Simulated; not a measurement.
# In: the effect of functional

The system is In.

```xyz
2
Lattice="3.2674 0.0000 0.0000 -1.6337 2.8296 0.0000 0.0000 0.0000 5.3967" Properties=species:S:1:pos:R:3 pbc="T T T"
In    1.6337    0.9432    4.0475
In    0.0000    1.8864    1.3492
```

This isn't the form of In at room conditions, which is tetragonal.

The cell isn't the ideal one: volume scaled by 0.94.

Alike in all runs:

- Program: an electronic-structure code
- Task: single point
- Potentials or basis: all-electron LAPW, scalar-relativistic
- Cutoff: 177 eV (chosen from the basis error)
- Basis error allowed: 0.001 eV/atom
- k mesh: 9 × 9 × 5
- Occupations: fermi-dirac, width 0.05 eV
- Spin: no spin polarisation

```csv
functional,pressure (GPa)
LDA,-0.5
PBEsol,1.3
r2SCAN,?
```

Question: What does the run with functional r2SCAN give?

Answer: Pressure 2.7 GPa.

Run times: 3 timed runs behind this (inputs of 2 atoms) needed 7.2 to 11 s of wall time each, on one thread of Intel Xeon at 2.7 GHz. The hosts were shared, and the program was a development build.
